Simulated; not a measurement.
## Os across functionals

```xyz
1
Lattice="0.0000 1.9450 1.9450 1.9450 0.0000 1.9450 1.9450 1.9450 0.0000" Properties=species:S:1:pos:R:3 pbc="T T T"
Os    0.0000    0.0000    0.0000
```

The geometry is COD entry 1534943, unchecked; take it as a test cell.

Spin–orbit coupling is left out, though it moves levels of the heavy atoms by tenths of an eV or more.

One fixed cell is solved with several functionals by full-potential LAPW, scalar-relativistically. A positive pressure means that the functional wants a larger cell.

Sampling and basis: a Γ-centred 14×14×14 k mesh, Fermi–Dirac smearing of 0.03 eV, basis error target 0.25 meV/atom, no spin polarisation.

```tsv
setting	P (GPa)	lowest level at Γ above −25 eV, from the valence-band top or, without a gap, the Fermi level (eV)
PBE	?	-10.35
LDA	-25.31	-10.34
PBEsol	-19.93	-10.38
r²SCAN	-16.67	?
```

Q: Give the missing entry: row "r²SCAN", column "lowest level at Γ above −25 eV, from the valence-band top or, without a gap, the Fermi level (eV)".

A: -10.81.

Q: Fill in "P (GPa)" for the row "PBE".

A: -9.43.

Cost: 4 timed runs behind this needed 19 to 25 s of wall time each, on one thread of Arm Neoverse V1 or Arm Neoverse V2. Launch command: `dft run input.yaml --threads 1 --pin off --max-ram 2048MiB --backend cpu --events-out ev --progress --plain --runs-dir out`. The hosts were shared, and the program was a development build.
